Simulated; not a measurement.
**Mn3Si: experiment and calculation**

**Experimental background.**

“Stability of antiferromagnetism at high magnetic fields in Mn3Si”, 2001, arxiv:cond-mat/0111048 reports, for a bulk crystal of Mn3Si: lattice constant a 5.722 Å.

The runs below are set against these values where they give the same quantity.

These are results of an electronic-structure code, DFT PBEsol, scalar-relativistic, plane waves, PAW, not measurements.

Settings: cutoff 420 eV, Γ-centred mesh 14×14×14 on the computed 4-atom cell, Gaussian smearing of 0.10 eV; collinear spin from starting moments 2.36 -0.63 -0.63 0 μB.

Relaxed structure, symmetry kept:

```
Mn Si
1.0
     0.00000    2.78226    2.78226
     2.78226    0.00000    2.78226
     2.78226    2.78226    0.00000
Mn Si
3 1
Direct
  0.50000 0.50000 0.50000
  0.25000 0.25000 0.25000
  0.75000 0.75000 0.75000
  0.00000 0.00000 0.00000
```

```
Space group                                                       : Fm-3m (No. 225)
Volume per atom                                                   : 10.77 Å³
Formation energy from the elements' standard states (uncorrected) : -0.322 eV/atom
Kohn–Sham band gap                                                : none (metal)
Density of states at the Fermi level                              : 4.15 states/eV per cell
Löwdin character within 0.5 eV of the Fermi level                 : Mn 3d 93 %
Bulk modulus                                                      : 226 GPa
Its pressure derivative                                           : 4.6
Bader charges (e)                                                 : Mn (1 in the cell) 0.29, Mn (2 in the cell) -0.09, Si (1 in the cell) -0.11
Total moment                                                      : 1.08 μB per cell
Site moments (μB; atoms counted from 1 over the whole cell)       : Mn (atom 1) 2.15, Mn (atom 2) -0.57, Mn (atom 3) -0.57
```

Only this magnetic start was tried.

Measured lattice constant a of Mn3Si: 5.722 Å (the paper above). This calculation gives 5.565 Å (-2.8 %). The calculation is for 0 K without zero-point motion.

Cost: 8 of the runs behind this (inputs of 2 to 29 atoms) needed 0.85 to 70 s of wall time each (median 17 s), on 1 to 8 threads of Arm Neoverse V2 or Intel Xeon 6975P-C (Granite Rapids), where recorded. Among them: PBEsol single point (4 runs), 16 to 17 s each on one thread; PBEsol cell relaxation, 67 s on one thread. Each time covers all that its run computed. Some hosts were shared, so the times are rough. The program was a development build.
